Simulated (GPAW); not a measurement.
Runs of GPAW 26.7.0 on LiF (Griceite). The structure is cubic, space group Fm-3m (No. 225). The conventional cell has a = 4.028 Å, b = 4.028 Å, c = 4.028 Å, α = 90.00°, β = 90.00°, γ = 90.00°. Around F (site symmetry m-3m) lie 6 Li at 2.01 Å. Around Li (site symmetry m-3m) lie 6 F at 2.01 Å. 

```csv
task,level,potentials or basis,cell,k mesh,cutoff (eV),smearing,optimizer,fmax,max steps,convergence,eigensolver,grid spacing,mesh quality,gap on the mesh (eV),pressure (GPa)
relaxation of cell and atoms,PBEsol+D3,"PAW data sets generated in the run's folder for this functional, pw",relaxed,11 × 11 × 11,800,fermi-dirac 0.05 eV,BFGS,0.02 eV/Å,60,density=1e-05 forces=0.0001,-,-,not flagged,9.55,0.0
band structure,TPSS,"GPAW PAW data sets (gpaw-data 1.2.1), pw",as given,11 × 11 × 11,800,fermi-dirac 0.05 eV,-,-,-,-,davidson,-,not flagged,9.24,1.5
phonons,optB88-vdW,"GPAW PAW data sets (gpaw-data 1.2.1), pw",atoms relaxed,11 × 11 × 11,680,fermi-dirac 0.05 eV,-,-,-,density=1e-06 eigenstates=1e-09,-,-,not flagged,9.24,-
band structure,r2SCAN,"GPAW PAW data sets (gpaw-data 1.2.1), pw",as given,11 × 11 × 11,800,fermi-dirac 0.05 eV,-,-,-,-,-,-,not flagged,10.04,-1.9
band structure,PBE,"JTH PAW 2.0, PBE, pw",as given,11 × 11 × 11,800,fermi-dirac 0.05 eV,-,-,-,-,-,-,not flagged,9.06,1.4
band structure,LDA,"PAW data sets generated in the run's folder for this functional, pw",as given,11 × 11 × 11,800,fermi-dirac 0.05 eV,-,-,-,-,-,-,not flagged,8.82,-8.0
Born charges,BLYP+D3(op),"PAW data sets generated in the run's folder for this functional, pw",relaxed,6 × 6 × 6,680,fermi-dirac 0.01 eV,-,-,-,density=1e-06 eigenstates=1e-09,davidson,-,coarse,9.87,0.0
band structure,PBEsol,"PAW data sets generated in the run's folder for this functional, pw",as given,11 × 11 × 11,800,fermi-dirac 0.05 eV,-,-,-,-,-,-,not flagged,8.88,-2.5
band structure,PBE,"GPAW PAW data sets (gpaw-data 1.2.1), pw",as given,11 × 11 × 11,800,fermi-dirac 0.05 eV,-,-,-,-,-,-,not flagged,9.07,(a)
band structure,PBE,"GPAW PAW data sets (gpaw-data 1.2.1), lcao:dzp",as given,11 × 11 × 11,-,fermi-dirac 0.05 eV,-,-,-,-,-,0.2 Å,not flagged,8.96,-
band structure,WC,"PAW data sets generated in the run's folder for this functional, pw",as given,11 × 11 × 11,800,fermi-dirac 0.05 eV,-,-,-,-,-,-,not flagged,(c),(b)
```

Alike in all rows: no spin polarisation.

Estimate the missing entries.

(a) 2.0; (b) -2.1; (c) 8.91.

Caveats: some runs use coarse meshes; the PAW data sets were made with another functional, which shifts forces and pressure a little (some runs); an odd mesh through Γ misses points on the zone boundary, where band edges often lie (some runs); the cutoff is short for stress and forces, so pressures can be off by a GPa or more (some runs); the LO-TO splitting is left out (some runs); the real-space grid changes only in steps as the cell moves (some runs); phonon bands are interpolated from a small supercell (some runs).

Not every run made on this cell is shown here.

Time and hardware: 11 timed runs behind this needed 10 s to 15 min of wall time each (median 29 s), on one thread of various AMD EPYC, Arm Neoverse and Intel Xeon processors. Among them: LDA band structure (2 atoms), 10 s; PBEsol band structure (2 atoms), 13 s; PBE band structure (3 runs, 2 atoms), 16 to 86 s each; r2SCAN band structure (2 atoms), 29 s; TPSS band structure (2 atoms), 62 s; optB88-vdW phonon run, 15 min. The times give a sense of scale, and aren't a controlled comparison. The hosts were shared with other jobs.
